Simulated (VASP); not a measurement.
## InGaAs2: equation of state with PBE

InGaAs2:

```
In As Ga
1.0
     4.22500    0.00000    0.00000
     0.00000    4.22500    0.00000
     0.00000    0.00000    5.96215
In As Ga
1 2 1
Direct
  0.00000 0.00000 0.50000
  0.00000 0.50000 0.23153
  0.50000 0.00000 0.76848
  0.50000 0.50000 0.00000
```

The cell comes from a database or a generator and needn't be the stable form of this composition.

```json
{
 "Program": "VASP 6.6.1",
 "Task": "equation of state",
 "Functional": "PBE",
 "Potentials or basis": "VASP PAW PBE potentials, release 64 (In_d, As, Ga_d)",
 "Cutoff": "520 eV",
 "k mesh": "6 × 6 × 5",
 "Occupations": "fermi-dirac, width 0.05 eV",
 "Spin": "no spin polarisation",
 "Further INCAR settings": "ALGO = Normal; EDIFF = 1e-07; NBANDS = 26"
}
```

The equilibrium volume is 26.66 Å³/atom, the bulk modulus at fixed shape and positions is 54 GPa and the pressure derivative of the bulk modulus is 4.7.

Energy against volume, from the lowest point:
| volume (Å³/atom) | energy (meV/atom) |
| --- | --- |
| 25.011 | 19.23 |
| 25.543 | 8.48 |
| 26.075 | 2.22 |
| 26.607 | 0.00 |
| 27.139 | 1.39 |
| 27.671 | 5.98 |
| 28.203 | 13.44 |

All runs of the series together: 3.9 min on 1 thread of Intel(R) Xeon(R) 6975P-C (Granite Rapids), on a shared host.

Caveat: the cell was scaled at fixed shape and fractional positions, which overstates the stiffness of a crystal with free parameters, most of all of layers and chains.
